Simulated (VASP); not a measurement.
Runs of VASP 6.6.1 on Mg3Sb2. It takes space group P-3m1 (No. 164, trigonal). Conventional cell: a = 4.582 Å, b = 4.582 Å, c = 7.244 Å, α = 90.00°, β = 90.00°, γ = 120.00°. Around Sb (site symmetry 3m) lie 7 Mg at 2.82 to 3.15 Å. Mg (site symmetry -3m) has 6 Sb at 3.15 Å as nearest neighbours. Mg (site symmetry 3m) has 4 Sb at 2.82 to 2.86 Å as nearest neighbours. 

```csv
task,level,cell,cutoff (eV),smearing,gap on the mesh (eV),pressure (GPa),relaxed volume (Å³/atom),largest force (eV/Å)
relaxation of cell and atoms,BLYP+D3,relaxed,600,fermi-dirac 0.05 eV,(a),0.0,26.43,-
relaxation of cell and atoms,BLYP+D3(BJ),relaxed,600,fermi-dirac 0.05 eV,0.38,0.0,24.67,0.01
relaxation of cell and atoms,BLYP+D4,relaxed,600,fermi-dirac 0.05 eV,0.34,0.0,25.71,0.01
single point,PBE,as given,520,gaussian 0.014 eV,0.34,1.0,-,(b)
```

Alike in all rows: potentials or basis VASP PAW PBE potentials, release 64 (Sb, Mg); no spin polarisation; k mesh 7 × 7 × 4.

Problem. Estimate the missing entries.

Solution. (a) 0.40; (b) 0.50.

Caveats: spin-orbit coupling is left out, which moves the levels of the heavy elements; an odd mesh through Γ misses points on the zone boundary, where band edges often lie; the PAW data sets were made with another functional, which shifts forces and pressure a little (some runs).

A k mesh can miss the band edges, and the runs leave out spin-orbit coupling on Sb.

Wall times with 5 atoms in the input: PBE single point, 25 s; BLYP+D3 cell relaxation, 3.3 min; BLYP+D4 cell relaxation, 4.6 min; BLYP+D3(BJ) cell relaxation, 5.7 min. They ran on one MPI rank of Intel Xeon 6975P-C (Granite Rapids). Launch command: `mpirun -np 1 vasp_std > vasp.out`. Each time covers all that its run computed. The hosts were shared with other jobs, which can slow a run.
